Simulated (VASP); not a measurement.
Set up this calculation in VASP 6.6.1, as the native input.

```yaml
Task: Born charges and dielectric tensor
Functional: PBEsol
Potentials_or_basis: VASP PAW PBE potentials, release 64 (Hf_pv, S)
Cutoff: 520 eV
k_mesh: 8 × 8 × 5
Occupations: gaussian, width 0.02 eV
Spin: no spin polarisation
Further_INCAR_settings: ALGO = Normal; EDIFF = 1e-08; IBRION = 8
```

The structure of HfS2 lies in POSCAR:

```
HfS2
1.0
    3.6396641800      0.0000000000      0.0000000000
   -1.8198320900      3.1520416411      0.0000000000
    0.0000000000      0.0000000000      6.0555624700
Hf S
1 2
Direct
    0.0000000000      0.0000000000      0.0000000000
    0.3333333333      0.6666666667      0.2360479500
    0.6666666667      0.3333333333      0.7639520500
```

The cell is a database's computed one.

The input as run:

INCAR

```
SYSTEM = HfS2
PREC = Accurate
ENCUT = 520
EDIFF = 1E-8
ISMEAR = 0
SIGMA = 0.02
LREAL = .FALSE.
LASPH = .TRUE.
NELM = 80
ALGO = Normal
ISIF = 2
LWAVE = .FALSE.
LCHARG = .FALSE.
GGA = PS
LEPSILON = .TRUE.
IBRION = 8
```

KPOINTS

```
regular mesh
0
G
  8 8 5
  0 0 0
```

Potentials or basis: VASP PAW PBE potentials, release 64 (Hf_pv, S).

The run is started by

```bash
$ cat potpaw_PBE.64/Hf_pv/POTCAR potpaw_PBE.64/S/POTCAR > POTCAR
$ mpirun -np 1 vasp_std > vasp.out
```

It gave:

- Band gap on the k mesh: 1.13 eV, indirect (least direct gap 1.85 eV)
- Electronic dielectric tensor (diagonal): 10.76, 10.76, 4.69
- Born charges (mean of the diagonal): Hf +5.23; S -2.62 e
- Highest phonon frequency at Γ, LO-TO splitting left out: 315 cm⁻¹

Caveat: spin-orbit coupling is left out, which moves the levels of the heavy elements; an odd mesh through Γ misses points on the zone boundary, where band edges often lie.

It took 36 min on 1 thread of Intel(R) Xeon(R) Platinum 8175M CPU @ 2.50GHz (Skylake/Cascade Lake), with other jobs on the host, peak memory 0.52 GiB.
